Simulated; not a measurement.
Runs of the program on Gd2CCl2. It takes space group P-3m1 (No. 164, trigonal). Conventional cell: a = 3.763 Å, b = 3.763 Å, c = 9.459 Å, α = 90.00°, β = 90.00°, γ = 120.00°. Gd (site symmetry 3m) has 3 C at 2.57 Å and 3 Cl at 2.81 Å as nearest neighbours. Around Cl (site symmetry 3m) lie 3 Gd at 2.81 Å. Around C (site symmetry -3m) lie 6 Gd at 2.57 Å.

```tsv
level	gap on the mesh (eV)	pressure (GPa)	moment (μB)	relaxed volume (Å³/atom)
PBEsol+D3(BJ)	0.22	0.0	14.00	20.93
PBEsol+D3(BJ)-ATM	(c)	0.0	14.00	21.09
PBEsol+D4	0.29	0.0	14.00	21.64
PBEsol	(b)	0.0	14.00	(a)
```

Alike in all rows: task relaxation of cell and atoms; potentials or basis built-in PAW; spin collinear, ferromagnetic start; cell relaxed; k mesh 8 × 8 × 3; cutoff (eV) 420; smearing fermi-dirac 0.05 eV.

Problem. Estimate the missing entries.

Solution. (a) 23.06; (b) 0.37; (c) 0.23.

Caveats: odd divisions of the mesh miss points on the zone boundary, where band edges often lie, so the gap on the mesh can be too wide; the plane-wave basis is chosen anew once the cell has moved, so the energies of steps on either side of that aren't comparable; spin-orbit coupling is left out, which moves the levels of the heavy elements; without U or exact exchange the f levels are misplaced, which can shift volumes; the PAW data sets come from PBE, with cores solved anew for the run's functional, which leaves a small shift of forces and pressure; this functional lacks dispersion, which binds the layers, so the pressure and a relaxed spacing across them are unreliable (some runs).

A k mesh can miss the band edges, and the runs leave out spin-orbit coupling on Gd.

Time and hardware: 4 timed runs behind this (inputs of 5 atoms) needed 66 to 76 s of wall time each, on 2 threads of Arm Neoverse V2. Of these: PBEsol+D4 cell relaxation, 66 s; PBEsol+D3(BJ) cell relaxation, 75 s; PBEsol cell relaxation, 76 s. Launch command: `dft run input.yaml --threads 2 --pin off --max-ram 5632MiB --backend cpu --events-out ev --progress --plain --runs-dir out`. The times give a sense of scale, and aren't a controlled comparison. The hosts were shared, and the program was a development build.
